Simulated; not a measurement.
**HfRh3: what symmetry allows forces and stress to be**

```
Hf Rh
1.0
     3.91100    0.00000    0.00000
     0.00000    3.91100    0.00000
     0.00000    0.00000    3.91100
Hf Rh
1 3
Direct
  0.00000 0.02301 0.00000
  0.00000 0.50000 0.50000
  0.50000 0.00000 0.50000
  0.50000 0.50000 0.00000
```

All numbers below come from DFT PBEsol, scalar-relativistic, plane waves, PAW.

Cutoff 420 eV; k points 10×10×10 on the computed 4-atom cell (Γ-centred); Gaussian smearing, width 0.10 eV; no spin polarisation.

This distorted cell has space group P4mm, with 8 operations.

Question: Without a calculation: in which directions can each atom feel a force?

Answer: A force must be left unchanged by every operation that keeps its atom in place, so it lies in the space that those operations leave fixed. Atoms that the group maps onto each other feel forces of one size.
```
atom site symmetry operations at the site equivalent to atom allowed force (Cartesian)
 Hf1            4mm                       8                   1   along (0.00, 1.00, 0.00)
 Rh2           2mm.                       4                   2   along (0.00, 1.00, 0.00)
 Rh3            4mm                       8                   3   along (0.00, 1.00, 0.00)
 Rh4           2mm.                       4                   2   along (0.00, 1.00, 0.00)
```

That leaves 3 independent force components of 12, tied by 1 condition that the forces sum to zero, so 2 remain. A relaxation in this cell that keeps the symmetry moves the atoms in these directions alone.

Question: And the stress tensor?

Answer: It must be invariant under the point group, which leaves 2 independent components: yz, xz, xy vanish; xx = zz.

Question: Do the computed values obey this?

Answer: Yes. Forces (eV/Å):
```
Hf1  0.000 -0.795  0.000
Rh2  0.000  0.390  0.000
Rh3  0.000  0.015  0.000
Rh4  0.000  0.390  0.000
```

Stress (GPa, compression positive, xx yy zz yz xz xy): -2.63 -2.55 -2.63 0.00 0.00 0.00. The program imposes the same operations on density, forces and stress, so this confirms the analysis and is no independent test of the calculation.

Spin–orbit coupling is left out, which can shift energies with elements as heavy as these.

The PBEsol single point behind this (4 atoms in its input) took 37 s of wall time on one thread (processor not recorded). The program was a development build.
